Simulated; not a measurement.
**CuPd (Skaergaardite) under changes of volume**

One of the cells (13.339 Å³/atom); the others are scaled copies at fixed shape and fractional positions:

```xyz
2
Lattice="2.9880 0.0000 0.0000 0.0000 2.9880 0.0000 0.0000 0.0000 2.9880" Properties=species:S:1:pos:R:3 pbc="T T T"
Pd    1.4940    1.4940    1.4940
Cu    0.0000    0.0000    0.0000
```

| Property | Result |
| --- | --- |
| Program | unnamed code |
| Functional | r2SCAN |
| Potentials or basis | built-in PAW |
| Cutoff | 500 eV (not typed: the program's choice for these potentials) |
| k mesh | 9 × 9 × 9 |
| Occupations | fermi-dirac, width 0.05 eV |
| Spin | no spin polarisation |

| volume (Å³/atom) | energy over the lowest point (meV/atom) | pressure (GPa) |
| --- | --- | --- |
| 12.538 | 21.45 | 10.7 |
| 12.805 | ? | ? |
| 13.072 | 0.65 | 2.2 |
| 13.339 | 0.00 | -1.3 |
| 13.605 | 4.76 | -4.4 |
| 13.872 | 14.35 | -7.1 |
| 14.139 | 28.15 | -9.5 |

Question: What does the run at 12.805 Å³/atom give?

Answer: Energy over the lowest point 7.51 meV/atom; pressure 6.2 GPa.

Worked out: A Birch-Murnaghan fit of order 3 (a polynomial in V^(-2/3)) to the other rows has its minimum at 13.23 Å³/atom with B0 = V·E''(V) = 171 GPa and B' = 5.4. It gives 7.52 meV/atom at 12.805 Å³/atom, against the run's 7.51, and -dE/dV = 6.1 GPa, against 6.2.

Energies are extrapolated to zero smearing.

Caveats: the PAW data sets come from PBE, with cores solved anew for the run's functional, which leaves a small shift of forces and pressure.

Run times: 7 timed runs behind this (r2SCAN single point; inputs of 2 atoms) took 5.1 to 11 s of wall time each (median 9.8 s), on 2 threads of Intel Xeon at 2.5 GHz (Skylake/Cascade Lake). Launch command: `dft run input.yaml --threads 2 --pin off --max-ram 5632MiB --backend cpu --events-out ev --progress --plain --runs-dir out`. The hosts were shared with other jobs. The program was a development build.
